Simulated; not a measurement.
**Sc₅Si₃, one structure, two calculations**

Cell: a computed structure from the Materials Project (it need not be an observed phase), atoms as given.

Space group P6_3/mcm (No. 193); a = 7.8950, c = 5.8451 Å, γ = 120.00°.

| site | Wyckoff | site symmetry | x | y | z |
| --- | --- | --- | --- | --- | --- |
| Sc1 | 6g | m2m | 0.0000 | 0.7585 | 0.7500 |
| Sc7 | 4d | 3.2 | 0.3333 | 0.6667 | 0.5000 |
| Si | 6g | m2m | 0.3947 | 0.0000 | 0.7500 |

One atom of each set is listed.

First run. Level of theory: DFT, PBE, plane waves and PAW, scalar-relativistic, 420 eV cutoff, Γ-centred 5×5×5 k-points, Fermi–Dirac smearing 0.05 eV.

```
site  V_zz (10²¹ V/m²)     η
 Sc1             -2.56  0.63
 Sc7             -0.67  0.00
  Si              3.40  0.08
```

Second run. The same atoms and settings, except that the functional is r2SCAN, the cutoff is 500 eV and the mesh is 5×5×6.

(1) Given the first result, estimate the second.

Results:

(1) 

```json
{"site": "Sc1", "V_zz": "-2.54", "η": "0.65", "change of V_zz": "+0.02"}
{"site": "Sc7", "V_zz": "-0.50", "η": "0.00", "change of V_zz": "+0.17"}
{"site": "Si", "V_zz": "3.29", "η": "0.08", "change of V_zz": "-0.11"}
```

The largest change of V_zz is on Sc7, from -0.67 to -0.50. In per cent, |V_zz| changes by -1 on Sc, -3 on Si (all sites that start above 2).

Of two timed runs behind this (inputs of 16 atoms), the shorter took 37 s of wall time and the longer 90 s, on one thread of Intel Xeon Platinum 8259CL (Skylake/Cascade Lake). Launch command: `dft run input.yaml --threads 1 --pin off --max-ram 2560MiB --backend cpu --events-out ev --progress --plain --runs-dir out`. The hosts were shared, and the program was a development build.
